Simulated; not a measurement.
**Convergence of LuBi**

```
CELL_PARAMETERS angstrom
0.00000 3.10197 3.10197
3.10197 0.00000 3.10197
3.10197 3.10197 0.00000
ATOMIC_POSITIONS crystal
Lu 0.50000 0.50000 0.50000
Bi 0.00000 0.00000 0.00000
```

Atom numbers follow the list: Lu1, Bi2.

The cell is the one relaxed in the Materials Project (mp-568059), not relaxed further here; entries there can be hypothetical.

No spin–orbit coupling, which matters for the heavy atoms here.

All numbers below come from DFT, LDA, PAW with the program's default frozen-core files, scalar-relativistic.

Numerical set-up: a Γ-centred 9×9×9 k mesh, Fermi–Dirac smearing of 0.05 eV, cutoff 420 eV, no spin polarisation; the PAW files were made with PBE, and the program remakes their frozen cores for this functional. One setting is then changed at a time.

P includes the program's estimate of the Pulay (finite-basis) term, listed apart; without it the pressure would be far more sensitive to the cutoff.

```json
{"PAW cutoff (eV)": "420 (base)", "free energy less the base's (meV/atom)": "0.0", "P (GPa)": "-4.01", "Pulay term in P (GPa)": "0.03"}
{"PAW cutoff (eV)": "150", "free energy less the base's (meV/atom)": "?", "P (GPa)": "?", "Pulay term in P (GPa)": "1098.09"}
{"PAW cutoff (eV)": "250", "free energy less the base's (meV/atom)": "969", "P (GPa)": "-3.42", "Pulay term in P (GPa)": "42.71"}
{"PAW cutoff (eV)": "300", "free energy less the base's (meV/atom)": "66.3", "P (GPa)": "-3.87", "Pulay term in P (GPa)": "4.18"}
{"PAW cutoff (eV)": "350", "free energy less the base's (meV/atom)": "3.6", "P (GPa)": "-4.01", "Pulay term in P (GPa)": "0.23"}
{"PAW cutoff (eV)": "500", "free energy less the base's (meV/atom)": "-0.9", "P (GPa)": "-4.01", "Pulay term in P (GPa)": "0.01"}
```

Q: Fill in "P (GPa)" for the row "150".

A: -20.86.

Q: Give the missing entry: row "150", column "free energy less the base's (meV/atom)".

A: 55340.

Timing: 6 timed runs behind this (inputs of 2 atoms) needed 2.4 to 15 s of wall time each (median 3.1 s), on one thread of Arm Neoverse V2 (where recorded). Launch command of the longest: `dft run input.yaml --threads 1 --pin off --max-ram 2048MiB --backend cpu --events-out ev --progress --plain --runs-dir out`. Some hosts were shared, and the program was a development build.
